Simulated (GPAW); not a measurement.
# CdSe (Cadmoselite) (P6_3mc) in GPAW: notebook

The runs below take CdSe (Cadmoselite) through relaxation of cell and atoms, single point, with r2SCAN, PBE.

All numbers are computed with GPAW 26.7.0; they aren't measurements. Logs are shortened: lines on timing, memory, paths and dates and some standing lists are left out, and cuts for length are marked. The log counts tension as positive stress, the text compression.

## Step 1: Starting point

Symmetry: P6_3mc, No. 186, hexagonal system. Conventional cell: a = 4.300 Å, b = 4.300 Å, c = 7.020 Å, α = 90.00°, β = 90.00°, γ = 120.00°. Around Cd (site symmetry 3m) lie 4 Se at 2.61 to 2.70 Å. Se (site symmetry 3m) has 4 Cd at 2.61 to 2.70 Å as nearest neighbours.

## Step 2: Relaxation of cell and atoms, r2SCAN

File run.py:

```python
from ase.filters import FrechetCellFilter
from ase.io import read, write
from ase.optimize import BFGS
from gpaw import GPAW, PW

atoms = read('CdSe.cif')

calc = GPAW(mode=PW(600),
            xc='MGGA_X_R2SCAN+MGGA_C_R2SCAN',
            kpts={'size': (5, 5, 3), 'gamma': True},
            occupations={'name': 'fermi-dirac', 'width': 0.05},
            nbands=31,
            convergence={'density': 1e-06, 'energy': 1e-06, 'eigenstates': 1e-10},
            maxiter=150,
            txt='gpaw.txt')
atoms.calc = calc
opt = BFGS(FrechetCellFilter(atoms), trajectory='relax.traj', logfile='-')
done = opt.run(fmax=0.02, steps=60)
calc.write('gs.gpw')
write('result.traj', atoms)
print('Converged:', done)
print('Cell:', atoms.cell.cellpar().round(4))
print('Volume:', round(atoms.get_volume(), 4))
print(atoms.get_scaled_positions().round(5))
```

File CdSe.cif:

```cif
data_CdSe
_cell_length_a 4.30000000
_cell_length_b 4.30000000
_cell_length_c 7.02000000
_cell_angle_alpha 90.00000000
_cell_angle_beta 90.00000000
_cell_angle_gamma 120.00000000
_space_group_name_H-M_alt 'P1'
_space_group_name_Hall 'P 1'
_space_group_IT_number 1
loop_
_space_group_symop_operation_xyz
'x,y,z'
loop_
_atom_site_label
_atom_site_type_symbol
_atom_site_symmetry_multiplicity
_atom_site_Wyckoff_symbol
_atom_site_fract_x
_atom_site_fract_y
_atom_site_fract_z
_atom_site_occupancy
Cd1 Cd 1 a 0.6666666667 0.3333333333 0.5000000000 1
Cd2 Cd 1 a 0.3333333333 0.6666666667 0.0000000000 1
Se1 Se 1 a 0.6666666667 0.3333333333 0.8850000000 1
Se2 Se 1 a 0.3333333333 0.6666666667 0.3850000000 1
```

Potentials or basis: GPAW PAW data sets (gpaw-data 1.2.1), pw.

The run is started by

```
$ OMP_NUM_THREADS=1 python run.py
```

gpaw.txt:

```text
__  _  _
 | _ |_)|_||  |
 |__||  | ||/\| - 26.7.0

Input parameters:
  mode=PW(ecut=600.0),
  convergence={'density': 1e-06, 'energy': 1e-06, 'eigenstates': 1e-10},
  kpts=MonkhorstPack(size=(5, 5, 3), gamma=True),
  maxiter=150,
  nbands=31,
  occupations=Occupations(name='fermi-dirac', width=0.05),
  xc=XC(name='MGGA_X_R2SCAN+MGGA_C_R2SCAN')

Diagonalizing LCAO Hamiltonian
Converting LCAO to pw mode

            Se

        Se  Cd

        Cd

Atoms  # Å, Bohr magnetons
|   | symbol |         x |        y |        z |    initial magnetic moments |
|---|--------|-----------|----------|----------|-----------------------------|
| 0 |     Cd |  2.150000 | 1.241303 | 3.510000 | ( 0.0000,  0.0000,  0.0000) |
| 1 |     Cd | -0.000000 | 2.482606 | 0.000000 | ( 0.0000,  0.0000,  0.0000) |
| 2 |     Se |  2.150000 | 1.241303 | 6.212700 | ( 0.0000,  0.0000,  0.0000) |
| 3 |     Se | -0.000000 | 2.482606 | 2.702700 | ( 0.0000,  0.0000,  0.0000) |

Unit cell  # Å
| periodic |         x |        y |        z |  lengths |     angles |
|----------|-----------|----------|----------|----------|------------|
|      yes |  4.300000 | 0.000000 | 0.000000 | 4.300000 |  90.000000 |
|      yes | -2.150000 | 3.723909 | 0.000000 | 4.300000 |  90.000000 |
|      yes |  0.000000 | 0.000000 | 7.020000 | 7.020000 | 120.000000 |

Number of symmetries: 6
Symmetry operations  # r_c * U_cc + t_c -> r_c
|   | kind |            matrix            |
|---|------|------------------------------|
| 0 |  σ   |  1, 1, 0,  0,-1, 0,  0, 0, 1 |
| 1 |  E   |  1, 0, 0,  0, 1, 0,  0, 0, 1 |
| 2 |  C3  |  0, 1, 0, -1,-1, 0,  0, 0, 1 |
| 3 |  σ   |  0,-1, 0, -1, 0, 0,  0, 0, 1 |
| 4 |  σ   | -1, 0, 0,  1, 1, 0,  0, 0, 1 |
| 5 |  C3  | -1,-1, 0,  1, 0, 0,  0, 0, 1 |

BZ-sampling:
  Number of BZ points: 75
  Number of IBZ points: 12

  Monkhorst-Pack size: [5, 5, 3]
  Monkhorst-Pack shift: [0, 0, 0]

K-points  # in reciprocal-cell coordinates
|     |                                coordinates |     weight |
|-----|--------------------------------------------|------------|
|   0 | (  0.00000000,   0.00000000,   0.00000000) | 0.01333333 |
|   1 | (  0.00000000,   0.00000000,   0.33333333) | 0.02666667 |
|   2 | (  0.20000000,   0.00000000,  -0.33333333) | 0.08000000 |
|   3 | (  0.20000000,   0.00000000,   0.00000000) | 0.08000000 |
|   4 | (  0.20000000,   0.00000000,   0.33333333) | 0.08000000 |
|   5 | (  0.40000000,  -0.20000000,   0.00000000) | 0.08000000 |
|   6 | (  0.40000000,  -0.20000000,   0.33333333) | 0.16000000 |
|   7 | (  0.40000000,   0.00000000,  -0.33333333) | 0.08000000 |
|   8 | (  0.40000000,   0.00000000,   0.00000000) | 0.08000000 |
|   9 | (  0.40000000,   0.00000000,   0.33333333) | 0.08000000 |
| ... |                                            |            |
|  11 | (  0.40000000,   0.40000000,   0.33333333) | 0.16000000 |

Plane wave coefficients: 3791
Cutoff: 600.0 eV

Spin-components: 1 (collinear spins)
Bands:           31
Projectors:      22
Spin-degeneracy: 2
Datatype:        complex128
[... 878 lines left out ...]
Fermi level: 3.709
Eigenvalues  # (at kpt = [0.000, 0.000, 0.000])
| band index |      eig [eV] | occ [0-2] |
|------------|---------------|-----------|
|          0 |        -9.776 |     2.000 |
|        ... |               |           |
|         10 |        -4.515 |     2.000 |
|         11 |        -4.244 |     2.000 |
|         12 |        -1.165 |     2.000 |
|         13 |         2.365 |     2.000 |
|         14 |         2.365 |     2.000 |
|         15 |         3.111 |     2.000 |
[... 8 lines left out ...]
|         24 |        10.660 |     0.000 |
|         25 |        11.228 |     0.000 |
|        ... |               |           |
|         30 |        14.580 |     0.000 |

Gap: 1.106 eV
Transition (v -> c):
  (s=0, k=0, n=17, [0.00, 0.00, 0.00]) -> (s=0, k=0, n=18, [0.00, 0.00, 0.00])
No difference between direct/indirect transitions

Stress tensor  # eV/Ang^3
|         x |         y |         z |
|-----------|-----------|-----------|
| -0.000674 |  0.000000 |  0.000000 |
|  0.000000 | -0.000674 | -0.000000 |
|  0.000000 | -0.000000 | -0.003218 |

Forces  # eV/Ang
|       x |       y |        z |
|---------|---------|----------|
| 0.00000 | 0.00000 | -0.01602 |  # Cd   0
| 0.00000 | 0.00000 | -0.01602 |  # Cd   1
| 0.00000 | 0.00000 |  0.01351 |  # Se   2
| 0.00000 | 0.00000 |  0.01352 |  # Se   3

Interpolating wave functions to new cell

            Se

        Se  Cd

        Cd

Atoms  # Å, Bohr magnetons
|   | symbol |         x |        y |        z |    initial magnetic moments |
|---|--------|-----------|----------|----------|-----------------------------|
| 0 |     Cd |  2.172977 | 1.254569 | 3.551298 | ( 0.0000,  0.0000,  0.0000) |
| 1 |     Cd | -0.000000 | 2.509137 | 0.026865 | ( 0.0000,  0.0000,  0.0000) |
| 2 |     Se |  2.172977 | 1.254569 | 6.210784 | ( 0.0000,  0.0000,  0.0000) |
| 3 |     Se | -0.000000 | 2.509137 | 2.686353 | ( 0.0000,  0.0000,  0.0000) |

Unit cell  # Å
| periodic |         x |         y |         z |  lengths |     angles |
|----------|-----------|-----------|-----------|----------|------------|
|      yes |  4.345953 |  0.000000 | -0.000000 | 4.345953 |  90.000000 |
|      yes | -2.172977 |  3.763706 | -0.000000 | 4.345953 |  90.000000 |
|      yes | -0.000000 | -0.000000 |  7.048865 | 7.048865 | 120.000000 |

Number of symmetries: 6
Symmetry operations  # r_c * U_cc + t_c -> r_c
|   | kind |            matrix            |
|---|------|------------------------------|
| 0 |  σ   |  1, 1, 0,  0,-1, 0,  0, 0, 1 |
| 1 |  E   |  1, 0, 0,  0, 1, 0,  0, 0, 1 |
| 2 |  C3  |  0, 1, 0, -1,-1, 0,  0, 0, 1 |
| 3 |  σ   |  0,-1, 0, -1, 0, 0,  0, 0, 1 |
| 4 |  σ   | -1, 0, 0,  1, 1, 0,  0, 0, 1 |
| 5 |  C3  | -1,-1, 0,  1, 0, 0,  0, 0, 1 |

BZ-sampling:
  Number of BZ points: 75
  Number of IBZ points: 12

  Monkhorst-Pack size: [5, 5, 3]
  Monkhorst-Pack shift: [0, 0, 0]
[... 163 lines left out ...]
Fermi level: 3.651
Eigenvalues  # (at kpt = [0.000, 0.000, 0.000])
| band index |      eig [eV] | occ [0-2] |
|------------|---------------|-----------|
|          0 |        -9.800 |     2.000 |
|        ... |               |           |
|         10 |        -4.557 |     2.000 |
|         11 |        -4.292 |     2.000 |
|         12 |        -1.182 |     2.000 |
|         13 |         2.329 |     2.000 |
|         14 |         2.329 |     2.000 |
|         15 |         3.057 |     2.000 |
[... 8 lines left out ...]
|         24 |        10.604 |     0.000 |
|         25 |        11.143 |     0.000 |
|        ... |               |           |
|         30 |        14.527 |     0.000 |

Gap: 1.092 eV
Transition (v -> c):
  (s=0, k=0, n=17, [0.00, 0.00, 0.00]) -> (s=0, k=0, n=18, [0.00, 0.00, 0.00])
No difference between direct/indirect transitions

Stress tensor  # eV/Ang^3
|        x |        y |         z |
|----------|----------|-----------|
| 0.000445 | 0.000000 |  0.000000 |
| 0.000000 | 0.000445 |  0.000000 |
| 0.000000 | 0.000000 | -0.000507 |

Forces  # eV/Ang
|        x |        y |        z |
|----------|----------|----------|
|  0.00000 |  0.00000 |  0.00814 |  # Cd   0
|  0.00000 | -0.00000 |  0.00816 |  # Cd   1
|  0.00000 | -0.00000 | -0.01076 |  # Se   2
| -0.00000 |  0.00000 | -0.01079 |  # Se   3

# Writing to gs.gpw (mode='')
```

It took 7.6 min on 1 thread of Arm Neoverse V2, shared host; peak memory 0.74 GiB.

What came out:

```yaml
Free_energy: -58.0128 eV
Relaxed_volume: 28.82 Å³/atom
Relaxed_cell: a = 4.346 Å, b = 4.346 Å, c = 7.049 Å, α = 90.00°, β = 90.00°, γ = 120.00°
Space_group_after_relaxing_to_0.05_Å: P6_3mc (No. 186)
Energy_gained_by_relaxing: 8.0 meV/atom
Ionic_steps: 5
Pressure_after_relaxing: 0.0 GPa
Largest_force_after_relaxing: 0.011 eV/Å
Band_gap_on_the_k_mesh: 1.09 eV, direct
```

Forces on the atoms (eV/Å):
```
Cd   0.000  0.000  0.008
Cd   0.000  0.000  0.008
Se   0.000  0.000 -0.011
Se   0.000  0.000 -0.011
```

The path:
```tsv
step	energy change (eV)	largest force (eV/Å)	pressure (GPa)	volume (Å³)
1	0.0000	0.2835	1.48	112.41
2	-0.0081	0.2429	1.29	112.72
3	-0.0310	0.0208	0.27	114.66
4	-0.0311	0.0160	0.24	114.72
5	-0.0319	0.0108	-0.02	115.30
```

Final structure:
```
Cd Se
1.0
     4.34595    0.00000    0.00000
    -2.17298    3.76371    0.00000
     0.00000    0.00000    7.04886
Cd Se
2 2
Direct
  0.66667 0.33333 0.50381
  0.33333 0.66667 0.00381
  0.66667 0.33333 0.88110
  0.33333 0.66667 0.38110
```

Caveat: the real-space grid changes only in steps as the cell moves; the PAW data sets were made with another functional, which shifts forces and pressure a little. Zero-point motion and thermal expansion aren't in these numbers.

## Step 3: Single point, PBE

File run.py:

```python
from ase.dft.bandgap import bandgap
from ase.io import read, write
from ase.units import GPa
from gpaw import GPAW, PW

atoms = read('CdSe.cif')

calc = GPAW(mode=PW(900),
            xc='PBE',
            kpts={'size': (5, 5, 3), 'gamma': True},
            occupations={'name': 'fermi-dirac', 'width': 0.05},
            nbands=31,
            convergence={'density': 1e-05, 'energy': 1e-05},
            maxiter=75,
            txt='gpaw.txt')
atoms.calc = calc
energy = atoms.get_potential_energy()
forces = atoms.get_forces()
stress = atoms.get_stress()
calc.write('gs.gpw')
write('result.traj', atoms)
print(f'Energy: {energy:.6f} eV')
print('Forces (eV/A):')
print(forces.round(4))
print('Stress (GPa):', (stress / GPa).round(3))
print('Fermi level:', round(calc.get_fermi_level(), 4), 'eV')
print(f'Gap: {bandgap(calc)[0]:.4f} eV, direct: {bandgap(calc, direct=True)[0]:.4f} eV')
```

CdSe.cif is that of step 2.

Potentials or basis: GPAW PAW data sets (gpaw-data 1.2.1), pw.

The run is started by

```
$ OMP_NUM_THREADS=1 python run.py
```

gpaw.txt:

```text
__  _  _
 | _ |_)|_||  |
 |__||  | ||/\| - 26.7.0

Input parameters:
  mode=PW(ecut=900.0000000000001),
  convergence={'density': 1e-05, 'energy': 1e-05},
  kpts=MonkhorstPack(size=(5, 5, 3), gamma=True),
  maxiter=75,
  nbands=31,
  occupations=Occupations(name='fermi-dirac', width=0.05),
  xc=XC(name='PBE')

Diagonalizing LCAO Hamiltonian
Converting LCAO to pw mode

            Se

        Se  Cd

        Cd

Atoms  # Å, Bohr magnetons
|   | symbol |         x |        y |        z |    initial magnetic moments |
|---|--------|-----------|----------|----------|-----------------------------|
| 0 |     Cd |  2.150000 | 1.241303 | 3.510000 | ( 0.0000,  0.0000,  0.0000) |
| 1 |     Cd | -0.000000 | 2.482606 | 0.000000 | ( 0.0000,  0.0000,  0.0000) |
| 2 |     Se |  2.150000 | 1.241303 | 6.212700 | ( 0.0000,  0.0000,  0.0000) |
| 3 |     Se | -0.000000 | 2.482606 | 2.702700 | ( 0.0000,  0.0000,  0.0000) |

Unit cell  # Å
| periodic |         x |        y |        z |  lengths |     angles |
[... 167 lines left out ...]
  Zero:              0.098542
  External:          0.000000
  Xc:              -15.557850
  Entropy:          -0.000036
  Spinorbit:         0.000000
  ----------------------------
  Free energy:     -11.301136
  Extrapolated:    -11.301118

dipole moment: (0.000002, 0.000012, -18.357898)  # |e|*Ang

Fermi level: 4.008
Eigenvalues  # (at kpt = [0.000, 0.000, 0.000])
| band index |      eig [eV] | occ [0-2] |
|------------|---------------|-----------|
|          0 |        -8.962 |     2.000 |
|        ... |               |           |
|         10 |        -3.835 |     2.000 |
|         11 |        -3.553 |     2.000 |
|         12 |        -0.617 |     2.000 |
|         13 |         2.911 |     2.000 |
|         14 |         2.911 |     2.000 |
|         15 |         3.621 |     1.999 |
[... 8 lines left out ...]
|         24 |        10.606 |     0.000 |
|         25 |        11.335 |     0.000 |
|        ... |               |           |
|         30 |        14.638 |     0.000 |

Gap: 0.693 eV
Transition (v -> c):
  (s=0, k=0, n=17, [0.00, 0.00, 0.00]) -> (s=0, k=0, n=18, [0.00, 0.00, 0.00])
No difference between direct/indirect transitions

Forces  # eV/Ang
|        x |        y |        z |
|----------|----------|----------|
| -0.00000 |  0.00000 |  0.28457 |  # Cd   0
|  0.00000 | -0.00000 |  0.28493 |  # Cd   1
| -0.00000 |  0.00000 | -0.28475 |  # Se   2
|  0.00000 |  0.00000 | -0.28471 |  # Se   3

Stress tensor  # eV/Ang^3
|         x |         y |         z |
|-----------|-----------|-----------|
| -0.021922 |  0.000000 | -0.000000 |
|  0.000000 | -0.021922 | -0.000000 |
| -0.000000 | -0.000000 | -0.009071 |

# Writing to gs.gpw (mode='')
```

It took 41 s on 1 thread of Arm Neoverse V2, shared host; peak memory 0.26 GiB.

What came out:

```
Free energy            : -11.3011 eV
Pressure               : 2.8 GPa
Largest force          : 0.285 eV/Å
Band gap on the k mesh : 0.69 eV, direct
```

Forces in eV/Å, atoms in the order of the input:
```
Cd   0.000  0.000  0.285
Cd   0.000  0.000  0.285
Se   0.000  0.000 -0.285
Se   0.000  0.000 -0.285
```

Stress tensor (GPa, compression positive):
```
3.51 0.00 0.00
0.00 3.51 0.00
0.00 0.00 1.45
```

As with any semilocal functional, this PBE gap is likely too small.
